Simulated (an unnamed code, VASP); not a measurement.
# One calculation of K, two programs

```
K
1.0
     4.39740    0.03359   -0.00864
     0.03213    4.41864    0.01382
    -2.16978   -2.17840    8.00953
K
2
Cartesian
  0.1643 1.1679 6.0557
  2.1399 1.0994 1.8589
```

Change from the starting cell: kmesh displaced: [4, 4, 2] Gamma-centred.

Alike in both runs: task single point; functional PBEsol; k mesh 4 × 4 × 2; occupations gaussian, width 0.1 eV; no spin polarisation.

```csv
,VASP,unnamed code
version,VASP 6.6.1,unnamed code
potentials or method,"VASP PAW PBE potentials, release 64 (K_sv)","scalar-relativistic, plane waves, PAW"
plane-wave cutoff (eV),520,420
valence electrons in the cell,18,18
```

|  | VASP | unnamed code | unnamed code less VASP |
| --- | --- | --- | --- |
| gap on the k mesh at the Fermi level (eV) | none | none | - |
| pressure (GPa) | -0.1 | -0.1 | +0.01 |
| largest component of the traceless stress (GPa) | 0.17 | 0.17 | +0.001 |
| rms of the force components (eV/Å) | 0.042 | 0.042 | -0.0007 |

Atom by atom the forces differ by 0.001 eV/Å (rms over components). A gap of «none» marks a metal or a gap that the smearing closes.

Caveats: the k mesh is coarse (spacing up to 0.39 Å⁻¹), so the values aren't converged; the PAW data sets were made with another functional, which shifts forces and pressure a little (VASP).
